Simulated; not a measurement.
## LiNbZnO4, one structure, two calculations

Cell: a COD entry whose atoms were relaxed with PBE, the cell held.

```cif
data_structure
_symmetry_space_group_name_H-M 'P 1'
_symmetry_Int_Tables_number 1
_cell_length_a 6.0804
_cell_length_b 6.0804
_cell_length_c 8.3988
_cell_angle_alpha 90.000
_cell_angle_beta 90.000
_cell_angle_gamma 90.000
_cell_volume 310.51
loop_
_atom_site_label
_atom_site_type_symbol
_atom_site_fract_x
_atom_site_fract_y
_atom_site_fract_z
_atom_site_occupancy
Li1 Li 0.21788 0.00000 0.25000 1
Li2 Li 0.00000 0.21788 0.00000 1
Li3 Li 0.78212 0.00000 0.75000 1
Li4 Li 0.00000 0.78212 0.50000 1
Nb5 Nb 0.50000 0.21328 0.00000 1
Nb6 Nb 0.78672 0.50000 0.75000 1
Nb7 Nb 0.50000 0.78672 0.50000 1
Nb8 Nb 0.21328 0.50000 0.25000 1
Zn9 Zn 0.25809 0.25809 0.62500 1
Zn10 Zn 0.74191 0.25809 0.37500 1
Zn11 Zn 0.74191 0.74191 0.12500 1
Zn12 Zn 0.25809 0.74191 0.87500 1
O13 O 0.26194 0.01712 0.99795 1
O14 O 0.98288 0.26194 0.74795 1
O15 O 0.73806 0.98288 0.49795 1
O16 O 0.01712 0.73806 0.24795 1
O17 O 0.26194 0.98288 0.50205 1
O18 O 0.98288 0.73806 0.75205 1
O19 O 0.73806 0.01712 0.00205 1
O20 O 0.01712 0.26194 0.25205 1
O21 O 0.26508 0.48179 0.01616 1
O22 O 0.51821 0.26508 0.76616 1
O23 O 0.73492 0.51821 0.51616 1
O24 O 0.48179 0.73492 0.26616 1
O25 O 0.26508 0.51821 0.48384 1
O26 O 0.51821 0.73492 0.73384 1
O27 O 0.73492 0.48179 0.98384 1
O28 O 0.48179 0.26508 0.23384 1
```

Sites (sets of like atoms) are named by element and the number of their first atom in this list.

First run. The numbers come from a DFT calculation (PBE, plane waves and PAW, scalar-relativistic, 420 eV cutoff, Γ-centred 4×4×3 k-points, Fermi–Dirac smearing 0.02 eV).

```
site  atom  V_zz (10²¹ V/m²)     η
  Li     1             0.056  0.75
  Nb     5              2.77  0.99
  Zn     9              0.69  0.62
 O13    13              4.20  0.52
 O21    21              4.10  0.27
```

Second run. The same atoms and settings, except that the cutoff is 550 eV.

**Question.** What does the second run give?

**Answer.** 

| site | atom | V_zz | η | change of V_zz |
| --- | --- | --- | --- | --- |
| Li | 1 | 0.054 | 0.66 | 0.00 |
| Nb | 5 | 2.77 | 0.99 | 0.00 |
| Zn | 9 | 0.69 | 0.62 | 0.00 |
| O13 | 13 | 4.20 | 0.52 | 0.00 |
| O21 | 21 | 4.09 | 0.27 | -0.01 |

No V_zz moves by more than 0.01.

Without spin–orbit coupling (the program notes it for Nb) the gradients can shift by some per cent, and by up to a factor of two, as the program warns. With these PAW files V_zz is typically within 2 to 3 % of all-electron values, but misses above 10 % occur on Li.

Cost: of two timed runs behind this (inputs of 28 atoms), the shorter took 52 s of wall time and the longer 2.6 min, on one thread of Intel Xeon 6975P-C (Granite Rapids). Launch command: `dft run input.yaml --threads 1 --pin off --max-ram 3072MiB --backend cpu --events-out ev --progress --plain --runs-dir out`. The hosts were shared, and the program was a development build.
